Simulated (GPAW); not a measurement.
## TiAu in GPAW: tuning use of symmetry

Input of the first run (use of symmetry default); the others differ in this setting and in those tied to it:

Contents of run.py:

```python
from ase.dft.bandgap import bandgap
from ase.io import read, write
from ase.units import GPa
from gpaw import GPAW, PW

atoms = read('TiAu.xyz')

calc = GPAW(mode=PW(600),
            xc='LDA',
            kpts={'size': (8, 8, 5), 'gamma': True},
            occupations={'name': 'fermi-dirac', 'width': 0.05},
            nbands=24,
            convergence={'density': 1e-05, 'energy': 1e-05},
            maxiter=100,
            txt='gpaw.txt')
atoms.calc = calc
energy = atoms.get_potential_energy()
forces = atoms.get_forces()
stress = atoms.get_stress()
calc.write('gs.gpw')
write('result.traj', atoms)
print(f'Energy: {energy:.6f} eV')
print('Forces (eV/A):')
print(forces.round(4))
print('Stress (GPa):', (stress / GPa).round(3))
print('Fermi level:', round(calc.get_fermi_level(), 4), 'eV')
print(f'Gap: {bandgap(calc)[0]:.4f} eV, direct: {bandgap(calc, direct=True)[0]:.4f} eV')
```

TiAu.xyz

```xyz
2
Lattice="2.9864759274 0.0000000000 0.0000000000 -1.4932379637 2.5863640209 0.0000000000 0.0000000000 0.0000000000 4.5540180000" Properties=species:S:1:pos:R:3 pbc="T T T"
Au    -0.0000000001      1.7242426807      2.2770090000
Ti     0.0000000000      0.0000000000      0.0000000000
```

Potentials or basis: the program's PAW data sets (release 1.2.1) made for this functional, pw.

Launch:

```sh
$ OMP_NUM_THREADS=1 python run.py
```

Measurements of this composition are mostly on another form, of space group No. 51.

Hardware: 1 thread of Arm Neoverse N1.

| use of symmetry | energy less the last converged row (meV/atom) | SCF cycles | wall time (s) | peak memory (GiB) |
| --- | --- | --- | --- | --- |
| default | 0.00 | 12 | 33 | 0.16 |
| off | 0.00 | 12 | 320 | 0.36 |
| point_group=False | 0.00 | 12 | 170 | 0.25 |
| symmorphic=False | 0.00 | 12 | 33 | 0.16 |
| time_reversal=False | 0.00 | 12 | 47 | 0.16 |

Fastest here: default (33 s), level within noise with symmorphic=False; slowest of those that converged: off (320 s). These are single runs, one after another on one machine, so differences under about a fifth mean little.

Caveat: with these Cu and Au data sets, volumes or pressures lay over 1.5 % or 2 GPa off other programs in two to four cells of ten. Spin-orbit coupling is left out, which matters for the levels of Au.
